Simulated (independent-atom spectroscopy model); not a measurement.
## Neutron scattering length density of BaFe₂P₂

Material: BaFe₂P₂, density 5.63 g/cm³ (from a cell in the Crystallography Open Database). Calculated from tabulated bound coherent scattering lengths (real part) and cross sections, with absorption scaled as 1/v; nuclear scattering only.

Wavelength 4.75 Å.

| Quantity | Value |
| --- | --- |
| Scattering length density | 3.73 × 10⁻⁶ Å⁻² |
| Critical q | 0.0137 Å⁻¹ |
| Absorption coefficient | 0.189 cm⁻¹ |
| Incoherent coefficient | 0.0105 cm⁻¹ |
| N × coherent cross section (no crystal structure) | 0.352 cm⁻¹ |
| 1/e length, absorption and incoherent | 50.1 mm |
| X-ray scattering length density at Cu Kα (rₑNΣf₁, Henke) | 41.6 × 10⁻⁶ Å⁻² |
